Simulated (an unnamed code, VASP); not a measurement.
This is a calculation of HfO2 for VASP 6.6.1.

Contents of INCAR:

```
PREC = Accurate
ENCUT = 520
EDIFF = 1E-6
ISMEAR = 0
SIGMA = 0.011
LREAL = F
LASPH = T
NELM = 100
ALGO = Normal
ISIF = 2
LWAVE = F
LCHARG = F
GGA = PE
NBANDS = 56
```

File KPOINTS:

```
regular mesh
0
Gamma
  5 5 5
```

The input POSCAR:

```
HfO2
1.0
    5.1180000000      0.0000000000      0.0000000000
    0.0000000000      5.1857000000      0.0000000000
   -0.8586630598      0.0000000000      5.2138671406
Hf O
4 8
Direct
    0.2755000000      0.4603000000      0.7080000000
    0.7245000000      0.9603000000      0.7920000000
    0.7245000000      0.5397000000      0.2920000000
    0.2755000000      0.0397000000      0.2080000000
    0.0742000000      0.1684000000      0.8467000000
    0.9258000000      0.6684000000      0.6533000000
    0.9258000000      0.8316000000      0.1533000000
    0.0742000000      0.3316000000      0.3467000000
    0.4487000000      0.7419000000      0.9801000000
    0.5513000000      0.2419000000      0.5199000000
    0.5513000000      0.2581000000      0.0199000000
    0.4487000000      0.7581000000      0.4801000000
```

Potentials or basis: VASP PAW PBE potentials, release 64 (Hf_pv, O).

Launch:

```console
$ cat potpaw_PBE.64/Hf_pv/POTCAR potpaw_PBE.64/O/POTCAR > POTCAR
$ mpirun -np 1 vasp_std > vasp.out
```

**Question.** Set up the same calculation for the unnamed code. Potentials there: unnamed-code PAW.

**Answer.** As run (the cutoff follows the program's own potentials):

input.yaml

```yaml
crystal:
  lattice:
    - [5.118, 0.0, 0.0]
    - [0.0, 5.1857, 0.0]
    - [-0.8586630598, 0.0, 5.2138671406]
  atoms:
    - { symbol: Hf, position: [0.2755, 0.4603, 0.708] }
    - { symbol: Hf, position: [0.7245, 0.9603, 0.792] }
    - { symbol: Hf, position: [0.7245, 0.5397, 0.292] }
    - { symbol: Hf, position: [0.2755, 0.0397, 0.208] }
    - { symbol: O, position: [0.0742, 0.1684, 0.8467] }
    - { symbol: O, position: [0.9258, 0.6684, 0.6533] }
    - { symbol: O, position: [0.9258, 0.8316, 0.1533] }
    - { symbol: O, position: [0.0742, 0.3316, 0.3467] }
    - { symbol: O, position: [0.4487, 0.7419, 0.9801] }
    - { symbol: O, position: [0.5513, 0.2419, 0.5199] }
    - { symbol: O, position: [0.5513, 0.2581, 0.0199] }
    - { symbol: O, position: [0.4487, 0.7581, 0.4801] }
hamiltonian:
  xc: pbe
  pseudopotentials: { kind: paw }
kpoints:
  mp_grid: { grid: [5, 5, 5] }
scf:
  occupations: { method: gaussian, width: 0.011 }
output:
  forces: true
  stress: true
  eigenvalues: true
```

Potentials or basis: unnamed-code PAW.

Run with:

```console
$ dft run input.yaml --threads 4 --pin off --max-ram 11264MiB --backend cpu --events-out ev --progress --plain --runs-dir out
```

Both were run:

|  | VASP | unnamed code | unnamed code less VASP |
| --- | --- | --- | --- |
| gap on the k mesh at the Fermi level (eV) | 4.16 | 4.21 | +0.041 |
| least direct gap on the mesh (eV) | 4.23 | 4.27 | +0.038 |
| pressure (GPa) | 2.7 | 5.9 | +3.21 |
| largest component of the traceless stress (GPa) | 0.68 | 0.66 | -0.016 |
| rms of the force components (eV/Å) | 0.169 | 0.186 | +0.0176 |

Atom by atom the forces differ by 0.034 eV/Å (rms over components). The functional is the same, so the differences come from potentials, cutoffs and numerics. The two sets of potentials don't hold the same shells in valence.

Caveats: spin-orbit coupling is left out, which moves the levels of the heavy elements; an odd mesh through Γ misses points on the zone boundary, where band edges often lie (VASP); odd divisions of the mesh miss points on the zone boundary, where band edges often lie, so the gap on the mesh can be too wide (unnamed code); the pressure holds a Pulay correction of +0.8 GPa for the finite cutoff (unnamed code). Expect the measured gap to be larger: semilocal functionals such as PBE lack the derivative discontinuity.

Cost of the runs:

|  | VASP | unnamed code |
| --- | --- | --- |
| wall time | not given | 16 s |
| run on | 1 core | 4 threads |
| processor | Intel Xeon 6975P-C (Granite Rapids) | Intel Xeon at 2.5 GHz (Skylake/Cascade Lake) |
| launch command | `mpirun -np 1 vasp_std > vasp.out` | `dft run input.yaml --threads 4 --pin off --max-ram 11264MiB --backend cpu --events-out ev --progress --plain --runs-dir out` |

Each time is that of a single run on a shared host, so it is rough. A time includes anything else that the run computed. The unnamed code was a development build. These times show the scale of the cost.
